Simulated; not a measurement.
One structure, 3 elements: TiO2, ZrO2, HfO2

Plane-wave DFT with scalar-relativistic PAW potentials, cutoff 420 eV, Γ-centred meshes chosen by cell and gap, Gaussian smearing with energies taken to zero width. Every cell was relaxed (cell and atoms) in a run of its own, within the symmetry of its start. Functional: PBE.

All members share space group I4_1/amd and the same sites; only the element on one set of sites changes (Ti, Zr, Hf). Members needn't be the stable form of their composition. Energies over the elements, where given, are against the elements' standard states in the same functional (H₂, N₂, O₂ and halogens uncorrected, Hg as a solid). The first member:

Space group I4_1/amd:1 (No. 141). a = 3.799 Å, b = 3.799 Å, c = 9.698 Å, α = 90.00°, β = 90.00°, γ = 90.00°
| atom | site | symmetry | x | y | z |
| --- | --- | --- | --- | --- | --- |
| Ti | 4a | -4m2 | 0.0000 | 0.0000 | 0.0000 |
| O | 8e | 2mm. | 0.0000 | 0.5000 | 0.4565 |

| compound | V (Å³/atom) | a (Å) | c (Å) | gap on mesh (eV) | energy over elements (eV/atom) |
| --- | --- | --- | --- | --- | --- |
| TiO2 | 11.66 | 3.799 | 9.698 | 2.14 | -3.049 |
| HfO2 | 14.33 | 4.019 | 10.648 | 4.43 | -3.465 |

Question: Predict the member with Zr.

Answer: V (Å³/atom) 14.57, a (Å) 4.031, c (Å) 10.760, gap on mesh (eV) 3.91, energy over elements (eV/atom) -3.413. Interpolating linearly in period between Ti and Hf would give 13.00 Å³/atom (10.8 % too small) and a gap of 3.28 eV, with -3.257 eV/atom over the elements. Over the whole series the volume has no steady trend down the group (least for Ti); the gap widens; binding against the elements strengthens. Hf is no larger than Zr here (14.33 against 14.57 Å³/atom), as one expects from the lanthanide contraction and relativistic shrinking of 6s.

Spin-orbit coupling is left out, which matters for the bands of heavy elements.

Run times: 7 timed runs behind this (inputs of 2 to 6 atoms) took 5.6 s to 2 min of wall time each (median 23 s), on 1 to 4 threads of various Arm Neoverse and Intel Xeon processors (where recorded). Launch command of the longest: `dft run input.yaml --threads 1 --pin off --max-ram 2560MiB --backend cpu --events-out ev --progress --plain --runs-dir out`. Some hosts were shared, so the times are rough. The program was a development build.
